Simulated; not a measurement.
Runs of the program on ThB6. It takes space group Pm-3m (No. 221, cubic). Conventional cell: a = 4.093 Å, b = 4.093 Å, c = 4.093 Å, α = 90.00°, β = 90.00°, γ = 90.00°. Around Th (site symmetry m-3m) lie 24 B at 3.00 Å. B (site symmetry 4mm) is surrounded by 5 B at 1.61 to 1.75 Å.

| task | level | potentials or basis | spin | cell | k mesh | smearing | points for each segment of the path | other keys | gap on the mesh (eV) | pressure (GPa) | largest force (eV/Å) |
| --- | --- | --- | --- | --- | --- | --- | --- | --- | --- | --- | --- |
| single point | PBE | built-in PAW | off | atoms moved at random, drawn with an rms of 0.05 Å | 7 × 7 × 7 | fermi-dirac 0.05 eV | - | - | none | 3.0 | 4.84 |
| electric field gradients | PBEsol | built-in PAW | SOC, no magnetisation | as given | 7 × 7 × 7 | fermi-dirac 0.025 eV | - | scf.initial_density.chi_scale = 0.3 | none | -1.2 | 0.16 |
| single point | PBE | built-in PAW | off | as given | 7 × 7 × 7 | fermi-dirac 0.05 eV | - | - | none | (a) | 0.13 |
| band structure | LDA | built-in PAW polarizable | off | cell strained at random at fixed volume | 5 × 5 × 5 | fermi-dirac 0.1 eV | 10 | - | none | -5.1 | 0.45 |

Alike in all rows: cutoff (eV) 420.

Problem. Fill in the values left out.

Solution. (a) 2.4.

Caveats: spin-orbit coupling is left out, which moves the levels of the heavy elements (some runs); the PAW data sets come from PBE, with cores solved anew for the run's functional, which leaves a small shift of forces and pressure (some runs).

A k mesh can miss the band edges, and rows without SOC leave out spin-orbit coupling on Th.

A gap of «none» marks a metal or a gap under the smearing width.

Timing: 4 timed runs behind this (inputs of 7 atoms) took 0.89 to 9.5 s of wall time each, on 4 threads of Arm Neoverse V1. For example: LDA band structure, 3.4 s; PBE single point (2 runs), 0.89 to 9.5 s each. Launch command: `dft run input.yaml --threads 4 --pin off --max-ram 10240MiB --backend cpu --events-out ev --progress --plain --runs-dir out`. This isn't a like-for-like benchmark. The hosts were shared with other jobs. The program was a development build.
